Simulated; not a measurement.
Here is a calculation.

input

```
crystal:
  lattice:
    - [-1.866399, 1.866399, 5.966931]
    - [1.866399, -1.866399, 5.966931]
    - [1.866399, 1.866399, -5.966931]
  atoms:
    - { symbol: Cu, position: [0.0, 0.0, 0.0] }
    - { symbol: F, position: [0.0, 0.5, 0.5] }
    - { symbol: F, position: [0.5, 0.0, 0.5] }
hamiltonian:
  xc: hse06
  pseudopotentials: { kind: paw }
kpoints:
  mp_grid: { grid: [8, 8, 8] }
  band_path:
    path:
      - [[0.0, 0.0, 0.0], [-0.5, 0.5, 0.0], [-0.5, 0.5, -0.0489189311], [-0.2744594655, 0.2744594655, -0.2744594655], [0.0, 0.0, 0.0], [0.5, 0.5, -0.5], [0.2744594655, 0.7255405345, -0.7255405345], [0.0, 0.5, -0.5], [-0.25, 0.75, -0.25], [0.0489189311, 0.9510810689, -0.5], [0.5, 0.5, -0.5]]
      - [[-0.5, 0.5, 0.0], [-0.25, 0.75, -0.25]]
    npoints: 4
scf:
  occupations: { method: fermi_dirac, width: 0.05 }
  n_extra_bands: 7
output:
  forces: true
  stress: true
  eigenvalues: true
  fatbands: false
  write_density: true
  write_potential: true
  elf: true
  volumetric_format: npy
```

**Question.** Predict the band gap on the k mesh.

**Answer.** None (metal or under the smearing width).

**Question.** Predict the pressure.

**Answer.** -0.6 GPa.

Levels at the corners of the path, in eV from the Fermi level:
```tsv
point	band 13	band 14	band 15	band 16	band 17	band 18	band 19	band 20
Γ	-3.97	-3.71	-3.71	-3.33	-1.85	4.15	8.07	8.81
X	-2.94	-2.70	-2.47	-2.47	2.12	8.19	9.56	9.99
Y	-2.94	-2.71	-2.50	-2.49	2.03	8.08	9.47	10.06
S	-3.71	-3.20	-2.79	-2.50	-0.31	7.12	7.55	8.76
Γ	-3.97	-3.71	-3.71	-3.33	-1.85	4.15	8.07	8.81
Z	-3.97	-3.71	-3.71	-3.33	-1.85	5.20	5.46	11.99
S1	-3.71	-3.20	-2.79	-2.50	-0.31	7.12	7.55	8.76
N	-3.71	-3.20	-2.77	-2.48	-0.29	7.31	7.35	9.33
P	-2.94	-2.70	-2.47	-2.47	2.12	8.20	9.54	10.32
Y1	-2.94	-2.71	-2.50	-2.49	2.03	8.08	9.47	10.06
Z	-3.97	-3.71	-3.71	-3.33	-1.85	5.20	5.46	11.99
X	-2.94	-2.70	-2.47	-2.47	2.12	8.19	9.56	9.99
P	-2.94	-2.70	-2.47	-2.47	2.12	8.20	9.54	10.32
```

Caveat: an odd number of electrons without spin polarisation forces a metal; a magnetic or distorted state may lie lower; the run has no spin polarisation; the PAW data sets come from PBE, with cores solved anew for the run's functional, which leaves a small shift of forces and pressure; the thresholds are loose for stress.

Cost: the HSE06 band structure behind this (3 atoms in its input) needed 3.8 min on one NVIDIA H100 GPU, with 2 threads of AMD EPYC 7R13 (Zen 3). The host was shared, so the time is rough. The program was a development build.
